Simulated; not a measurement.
# EuS (Fm-3m): notebook, part 2 of 2

The steps go on from the part before.

## (3) Band structure, PBEsol, collinear spin, ferromagnetic start

Input file input.yaml:

```yaml
crystal:
  lattice:
    - [0.0, 2.9785, 2.9785]
    - [2.9785, 0.0, 2.9785]
    - [2.9785, 2.9785, 0.0]
  atoms:
    - { symbol: Eu, position: [0.0, 0.0, 0.0], spin: 7.0 }
    - { symbol: S, position: [0.5, 0.5, 0.5] }
kpoints:
  mp_grid: { grid: [8, 8, 8] }
  band_path:
    path:
      - [0.0, 0.0, 0.0]
      - [0.5, 0.0, 0.5]
      - [0.5, 0.25, 0.75]
      - [0.375, 0.375, 0.75]
      - [0.0, 0.0, 0.0]
      - [0.5, 0.5, 0.5]
      - [0.625, 0.25, 0.625]
      - [0.5, 0.25, 0.75]
    npoints: 10
scf:
  occupations: { method: fermi_dirac, width: 0.05 }
hamiltonian:
  xc: pbesol
  pseudopotentials: { kind: all_electron, datasets: crystal }
magnetization:
  spin_polarized: true
output:
  forces: true
  stress: true
  eigenvalues: true
```

Potentials or basis: all-electron PAW datasets made for the crystal.

Launch:

```sh
dft run input.yaml --threads 2 --pin off --max-ram 6144MiB --backend cpu --events-out ev --progress --plain --runs-dir out
```

Wall time 20 s (2 threads of Arm Neoverse V1, shared host); peak memory 0.69 GiB.

Results (log left out):

```
Free energy             : -305819.2057 eV
Pressure                : -5.4 GPa
Band gap along the path : none (metal or under the smearing width)
Net moment              : 6.98 μB per cell
Absolute moment         : 7.11 μB per cell
Site moments            : Eu +6.75; S -0.06 μB
```

Levels at the corners of the path, in eV from the Fermi level:
Spin up:
```csv
point,band 11,band 12,band 13,band 14,band 15,band 16,band 17,band 18,band 19,band 20
Γ,-0.28,-0.28,0.04,0.04,0.04,0.75,1.07,1.07,1.07,1.95
X,-0.36,-0.34,-0.34,-0.30,-0.11,-0.11,3.11,3.19,4.54,4.73
W,-0.35,-0.35,-0.32,-0.30,-0.27,1.91,1.91,3.56,3.98,4.74
K,-0.38,-0.34,-0.33,-0.30,-0.23,0.78,3.66,4.04,4.10,4.57
Γ,-0.28,-0.28,0.04,0.04,0.04,0.75,1.07,1.07,1.07,1.95
L,-0.41,-0.32,-0.32,-0.29,-0.28,2.88,3.24,3.67,3.67,6.60
U,-0.38,-0.34,-0.33,-0.30,-0.23,0.78,3.66,4.04,4.10,4.57
W,-0.35,-0.35,-0.32,-0.30,-0.27,1.91,1.91,3.56,3.98,4.74
```
Spin down:
```
point  band 5  band 6  band 7  band 8  band 9  band 10  band 11  band 12
    Γ  -13.38   -2.54   -2.54   -2.54    1.34     1.82     1.82     1.82
    X  -13.04   -3.70   -2.90   -2.90   -0.19     3.86     3.96     4.11
    W  -12.79   -3.90   -3.49   -3.49    2.20     2.20     4.08     4.19
    K  -12.80   -3.90   -3.62   -3.30    1.10     3.66     4.04     4.10
    Γ  -13.38   -2.54   -2.54   -2.54    1.34     1.82     1.82     1.82
    L  -12.41   -5.11   -3.69   -3.69    2.77     3.96     3.96     4.03
    U  -12.80   -3.90   -3.62   -3.30    1.10     3.66     4.04     4.10
    W  -12.79   -3.90   -3.49   -3.49    2.20     2.20     4.08     4.19
```

Caveat: an open f shell can end in a state above the lowest; spin-orbit coupling is left out, which moves the levels of the heavy elements; a cell with one magnetic atom can't hold antiferromagnetic order, which such compounds often take; without U or exact exchange the f levels are misplaced, which can close gaps and shift moments and volumes. The state reached can hang on the start; a lower one may exist.

## (4) Band structure, PBEsol, collinear spin, ferromagnetic start

input.yaml: that of step 3 with these lines changed.

```diff
@@ -25,3 +25,6 @@
   xc: pbesol
-  pseudopotentials: { kind: all_electron, datasets: crystal }
+  pseudopotentials:
+    kind: all_electron
+    lapw: { basis_error: 0.001 }
+    dirac_shells: { Eu: ["4p", "3d"], S: ["2p"] }
 magnetization:
```

Potentials or basis: all-electron LAPW, inner shells corrected to Dirac's equation.

Launch:

```sh
dft run input.yaml --threads 2 --pin off --max-ram 6144MiB --backend cpu --events-out ev --progress --plain --runs-dir out
```

It took 22 s on 2 threads of Arm Neoverse V1, shared host; peak memory 0.47 GiB.

The run converged. Its results:

* Free energy: -306038.3002 eV
* Pressure: -5.3 GPa
* Band gap along the path: none (metal or under the smearing width)
* Net moment: 6.98 μB per cell
* Absolute moment: 7.11 μB per cell
* Site moments: Eu +6.91; S -0.07 μB

Levels at the corners of the path, in eV from the Fermi level:
Spin up:
| point | band 20 | band 21 | band 22 | band 23 | band 24 | band 25 | band 26 | band 27 | band 28 | band 29 |
| --- | --- | --- | --- | --- | --- | --- | --- | --- | --- | --- |
| Γ | -0.28 | -0.28 | 0.04 | 0.04 | 0.04 | 0.76 | 1.07 | 1.07 | 1.07 | 1.95 |
| X | -0.36 | -0.34 | -0.34 | -0.30 | -0.11 | -0.11 | 3.11 | 3.20 | 4.54 | 4.73 |
| W | -0.35 | -0.35 | -0.32 | -0.30 | -0.27 | 1.91 | 1.91 | 3.57 | 3.98 | 4.75 |
| K | -0.38 | -0.34 | -0.33 | -0.30 | -0.23 | 0.78 | 3.66 | 4.04 | 4.10 | 4.57 |
| Γ | -0.28 | -0.28 | 0.04 | 0.04 | 0.04 | 0.76 | 1.07 | 1.07 | 1.07 | 1.95 |
| L | -0.41 | -0.33 | -0.33 | -0.29 | -0.28 | 2.88 | 3.25 | 3.68 | 3.68 | 6.61 |
| U | -0.38 | -0.34 | -0.33 | -0.30 | -0.23 | 0.78 | 3.66 | 4.04 | 4.10 | 4.57 |
| W | -0.35 | -0.35 | -0.32 | -0.30 | -0.27 | 1.91 | 1.91 | 3.57 | 3.98 | 4.75 |
Spin down:
| point | band 15 | band 16 | band 17 | band 18 | band 19 | band 20 |
| --- | --- | --- | --- | --- | --- | --- |
| Γ | -2.54 | -2.54 | -2.54 | 1.34 | 1.82 | 1.82 |
| X | -3.69 | -2.89 | -2.89 | -0.19 | 3.87 | 3.96 |
| W | -3.90 | -3.49 | -3.49 | 2.20 | 2.20 | 4.08 |
| K | -3.90 | -3.62 | -3.30 | 1.10 | 3.67 | 4.04 |
| Γ | -2.54 | -2.54 | -2.54 | 1.34 | 1.82 | 1.82 |
| L | -5.11 | -3.68 | -3.68 | 2.77 | 3.96 | 3.96 |
| U | -3.90 | -3.62 | -3.30 | 1.10 | 3.67 | 4.04 |
| W | -3.90 | -3.49 | -3.49 | 2.20 | 2.20 | 4.08 |

Caveat: an open f shell can end in a state above the lowest; spin-orbit coupling is left out, which moves the levels of the heavy elements; a cell with one magnetic atom can't hold antiferromagnetic order, which such compounds often take; without U or exact exchange the f levels are misplaced, which can close gaps and shift moments and volumes. The state reached can hang on the start; a lower one may exist.

## (5) Band structure, PBEsol, non-collinear spin, ferromagnetic start, spin-orbit coupling

Input file input.yaml:

```yaml
crystal:
  lattice:
    - [0.0, 2.9785, 2.9785]
    - [2.9785, 0.0, 2.9785]
    - [2.9785, 2.9785, 0.0]
  atoms:
    - { symbol: Eu, position: [0.0, 0.0, 0.0], spin: 7.0, spin_axis: [0.707107, 0.707107, 0.0] }
    - { symbol: S, position: [0.5, 0.5, 0.5] }
kpoints:
  mp_grid: { grid: [6, 6, 6] }
  band_path:
    path:
      - [0.0, 0.0, 0.0]
      - [0.5, 0.0, 0.5]
      - [0.5, 0.25, 0.75]
      - [0.375, 0.375, 0.75]
      - [0.0, 0.0, 0.0]
      - [0.5, 0.5, 0.5]
      - [0.625, 0.25, 0.625]
      - [0.5, 0.25, 0.75]
    npoints: 12
scf:
  occupations: { method: fermi_dirac, width: 0.05 }
hamiltonian:
  xc: pbesol
  pseudopotentials: { kind: all_electron, lapw: { basis_error: 0.001 } }
magnetization:
  noncollinear: true
  spin_orbit: true
output:
  forces: true
  stress: true
  eigenvalues: true
```

Potentials or basis: all-electron LAPW, relativistic spinors.

Launch:

```sh
dft run input.yaml --threads 2 --pin off --max-ram 6144MiB --backend cpu --events-out ev --progress --plain --runs-dir out
```

Run time: 2.8 min. Hardware: 2 threads of Arm Neoverse V1, shared host; peak memory 0.77 GiB.

The run converged. Its results:

* Free energy: -306040.1040 eV
* Pressure: -5.7 GPa
* Band gap along the path: none (metal or under the smearing width)
* Net moment: 6.92 μB per cell
* Absolute moment: 7.05 μB per cell

Levels at the corners of the path, in eV from the Fermi level:
| point | band 37 | band 38 | band 39 | band 40 | band 41 | band 42 | band 43 | band 44 | band 45 | band 46 |
| --- | --- | --- | --- | --- | --- | --- | --- | --- | --- | --- |
| Γ | -0.36 | -0.35 | -0.12 | 0.01 | 0.09 | 0.67 | 0.94 | 0.97 | 1.01 | 1.25 |
| X | -0.57 | -0.46 | -0.38 | -0.32 | -0.29 | -0.23 | -0.02 | 3.01 | 3.10 | 3.77 |
| W | -0.55 | -0.43 | -0.35 | -0.29 | -0.18 | 1.80 | 1.84 | 2.09 | 2.11 | 3.47 |
| K | -0.55 | -0.47 | -0.30 | -0.30 | -0.18 | 0.69 | 1.01 | 3.49 | 3.56 | 3.82 |
| Γ | -0.36 | -0.35 | -0.12 | 0.01 | 0.09 | 0.67 | 0.94 | 0.97 | 1.01 | 1.25 |
| L | -0.52 | -0.49 | -0.32 | -0.28 | -0.21 | 2.65 | 2.77 | 3.14 | 3.54 | 3.59 |
| U | -0.54 | -0.45 | -0.34 | -0.27 | -0.20 | 0.69 | 1.00 | 3.54 | 3.55 | 3.81 |
| W | -0.55 | -0.43 | -0.35 | -0.29 | -0.18 | 1.80 | 1.84 | 2.09 | 2.11 | 3.47 |

Moments on the atoms (μB; x, y, z):
```
Eu   4.51  4.51  0.00
S   -0.02 -0.02  0.00
```

Caveat: the k mesh is thin for a metal, which can move the energy by tens of meV per atom; the magnetic state may not be the lowest; an open f shell can end in a state above the lowest; a cell with one magnetic atom can't hold antiferromagnetic order, which such compounds often take; without U or exact exchange the f levels are misplaced, which can close gaps and shift moments and volumes. The state reached can hang on the start; a lower one may exist.

## (6) Overview

| potentials or basis | spin | k mesh | cutoff (eV) | basis error allowed | pressure (GPa) | moment (μB) |
| --- | --- | --- | --- | --- | --- | --- |
| all-electron LAPW, non-relativistic | collinear, ferromagnetic start | 8 × 8 × 8 | 182 | 0.001 eV/atom | 0.6 | 7.00 |
| all-electron PAW datasets made for the crystal | collinear, ferromagnetic start | 8 × 8 × 8 | 280 | - | -5.4 | 6.98 |
| all-electron LAPW, inner shells corrected to Dirac's equation | collinear, ferromagnetic start | 8 × 8 × 8 | 207 | 0.001 eV/atom | -5.3 | 6.98 |
| all-electron LAPW, relativistic spinors | non-collinear, ferromagnetic start, SOC | 6 × 6 × 6 | 206 | 0.001 eV/atom | -5.7 | 6.92 |

Alike in all rows: task band structure; level PBEsol; cell as given; smearing fermi-dirac 0.05 eV.

Caveats: an open f shell can end in a state above the lowest; a cell with one magnetic atom can't hold antiferromagnetic order, which such compounds often take; without U or exact exchange the f levels are misplaced, which can close gaps and shift moments and volumes; spin-orbit coupling is left out, which moves the levels of the heavy elements (some runs); relativity is left out, which matters for the heavier elements (some runs); the k mesh is thin for a metal, which can move the energy by tens of meV per atom (some runs); the magnetic state may not be the lowest (some runs).

Compare energies only between runs with the same functional and basis.

## (7) How close it comes

Step 3. A measured gap of EuS is 1.72 eV (optical; 300 K; powder; “Crystal-field mediated electronic transitions of EuS up to 35 GPa”, 2022, pmc:8786971); the calculated 0.00 eV misses it by -1.72 eV. So large a miss can be the level of theory's own, or it may mean another phase, state or a wrong row. Spin-orbit coupling on Eu is left out. The value is that of PBEsol, without temperature or zero-point motion. Semilocal functionals fall short of measured gaps as a rule. The run's magnetic order (collinear spin, ferromagnetic start) needn't be the measured crystal's.

Step 4. A measured gap of EuS is 1.72 eV (optical; 300 K; powder; “Crystal-field mediated electronic transitions of EuS up to 35 GPa”, 2022, pmc:8786971); the calculated 0.00 eV misses it by -1.72 eV. So large a miss can be the level of theory's own, or it may mean another phase, state or a wrong row. Spin-orbit coupling on Eu is left out. The value is that of PBEsol, without temperature or zero-point motion. Semilocal functionals fall short of measured gaps as a rule. The run's magnetic order (collinear spin, ferromagnetic start) needn't be the measured crystal's.

Step 5. A measured gap of EuS is 1.72 eV (optical; 300 K; powder; “Crystal-field mediated electronic transitions of EuS up to 35 GPa”, 2022, pmc:8786971); the calculated 0.00 eV misses it by -1.72 eV. So large a miss can be the level of theory's own, or it may mean another phase, state or a wrong row. The value is that of PBEsol, without temperature or zero-point motion. Semilocal functionals fall short of measured gaps as a rule. The run's magnetic order (non-collinear spin, ferromagnetic start, spin-orbit coupling) needn't be the measured crystal's.
